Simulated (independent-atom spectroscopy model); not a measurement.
Calculated for a thin film: kinematic factor at the mean atomic weight, Rutherford cross section in the laboratory frame with L'Ecuyer screening, area = atoms × cross section. Energy loss, isotope splitting and nuclear resonances are left out, resolution is ideal, and atoms about as light as the ion give no peak. Conditions: 1 MeV ⁴He ions, scattering angle 160°.

**Question.** Which composition gives this spectrum?

```
energy (keV)  relative intensity
         604                28.2
         767               100.0
         840                97.0
```

In this model the signal per atom, relative to the largest, is 0.145 for the peak at 604, 0.515 for the peak at 767, 1.00 for the peak at 840.

A. YNi₂P₂
B. Y₂Ni₁₂P₇
C. YNi₄P₂
D. YNiP

**Answer.** A. Assignments: 604 P, 767 Ni, 840 Y. Intensity over signal per atom gives P 28.2/0.145 ≈ 190, Ni 100.0/0.515 ≈ 190, Y 97.0/1.00 ≈ 97, in the ratio 2 : 2 : 1.
